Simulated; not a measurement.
Input and command of a calculation (plane waves; scalar-relativistic PAW potentials unless the input names others):

```yaml
crystal:
  lattice:
    - [3.9702127571, 0.0, 0.0]
    - [0.0, 3.9702127571, 0.0]
    - [0.0, 0.0, 3.277883964]
  atoms:
    - { symbol: MOx, position: [0.5, 0.5, 0.0] }
    - { symbol: Mo, position: [0.0, 0.0, 0.0] }
    - { symbol: "N", position: [0.8879039728, 0.3879039728, 0.5] }
    - { symbol: "N", position: [0.1120960272, 0.6120960272, 0.5] }
    - { symbol: "N", position: [0.3879039728, 0.1120960272, 0.5] }
    - { symbol: "N", position: [0.6120960272, 0.8879039728, 0.5] }
basis:
  ecutwfc: 420
kpoints:
  mp_grid: { grid: [12, 12, 20] }
hamiltonian:
  xc: pbe
scf:
  occupations: { method: gaussian, width: 0.15 }
  max_iter: 60
output:
  forces: true
  eigenvalues: true
  stress: true
```

```bash
dft run input.yaml --threads 1 --pin off --max-ram 2560MiB --backend cpu --events-out ev --progress --plain --runs-dir out
```

Q: What is wrong with this input?

A: The program refuses it, because of an unknown element (crystal.atoms[0].symbol: "Mo" → "MOx"). With the sound run's settings it is accepted.

Abridged log:
```
Error: YAML parse error: error: line 7 column 17: `MOx` is not an element symbol (H … Og, case-exact)
 --> <input>:7:17
  |
5 |     - [0.0, 0.0, 3.277883964]
6 |   atoms:
7 |     - { symbol: MOx, position: [0.5, 0.5, 0.0] }
  |                 ^ `MOx` is not an element symbol (H … Og, case-exact)
8 |     - { symbol: Mo, position: [0.0, 0.0, 0.0] }
9 |     - { symbol: "N", position: [0.8879039728, 0.3879039728, 0.5] }
  |
```